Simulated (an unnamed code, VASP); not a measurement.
# One calculation of HfH2, two programs

Contents of INCAR:

```
  PREC = Accurate
  ENCUT = 520
  EDIFF = 1E-7
  ISMEAR = -1
  SIGMA = 0.05
  LREAL = F
  LASPH = T
  NELM = 80
  ALGO = Normal
  ISIF = 2
  LWAVE = F
  LCHARG = F
  GGA = PE
  NBANDS = 13
```

File KPOINTS:

```
Automatic mesh
0
Gamma
  11 11 11
```

POSCAR

```
HfH2
1.0
   -1.7505168919      1.7505168919      2.1949408182
    1.7505168919     -1.7505168919      2.1949408182
    1.7505168919      1.7505168919     -2.1949408182
Hf H
1 2
Direct
    0.0000000000      0.0000000000      0.0000000000
    0.2500000000      0.7500000000      0.5000000000
    0.7500000000      0.2500000000      0.5000000000
```

Contents of input.yaml:

```yaml
crystal:
  lattice:
    - [-1.7505168919, 1.7505168919, 2.1949408182]
    - [1.7505168919, -1.7505168919, 2.1949408182]
    - [1.7505168919, 1.7505168919, -2.1949408182]
  atoms:
    - { symbol: Hf, position: [0.0, 0.0, 0.0] }
    - { symbol: H, position: [0.25, 0.75, 0.5] }
    - { symbol: H, position: [0.75, 0.25, 0.5] }
hamiltonian:
  xc: pbe
  pseudopotentials: { kind: paw }
kpoints:
  mp_grid: { grid: [11, 11, 11] }
scf:
  occupations: { method: fermi_dirac, width: 0.05 }
output:
  forces: true
  stress: true
  eigenvalues: true
```

Change from the starting cell: volume scaled by 1.02.

Alike in both runs: task single point; functional PBE; k mesh 11 × 11 × 11; occupations fermi-dirac, width 0.05 eV; no spin polarisation.

```csv
,VASP,unnamed code
version,VASP 6.6.1,unnamed code
potentials or method,"VASP PAW PBE potentials, release 64 (Hf_pv, H)",unnamed-code PAW
plane-wave cutoff (eV),520,420
valence electrons in the cell,12,28
```

|  | VASP | unnamed code | unnamed code less VASP |
| --- | --- | --- | --- |
| gap on the k mesh at the Fermi level (eV) | none | none | - |
| pressure (GPa) | -4.0 | -3.2 | +0.79 |
| largest component of the traceless stress (GPa) | 0.10 | 0.15 | +0.053 |

A gap of «none» marks a metal or a gap that the smearing closes. The two sets of potentials don't hold the same shells in valence.

The runs have no spin-orbit coupling, so splittings on Hf are missing.

Cost of the runs:

- unnamed code: 1.6 s of wall time on 2 threads of an Arm Neoverse V1, started by `dft run input.yaml --threads 2 --pin off --max-ram 5120MiB --backend cpu --events-out ev --progress --plain --runs-dir out`.

Each run was timed once on a shared host, so it is rough. A time includes anything else that the run computed. The unnamed code was a development build.
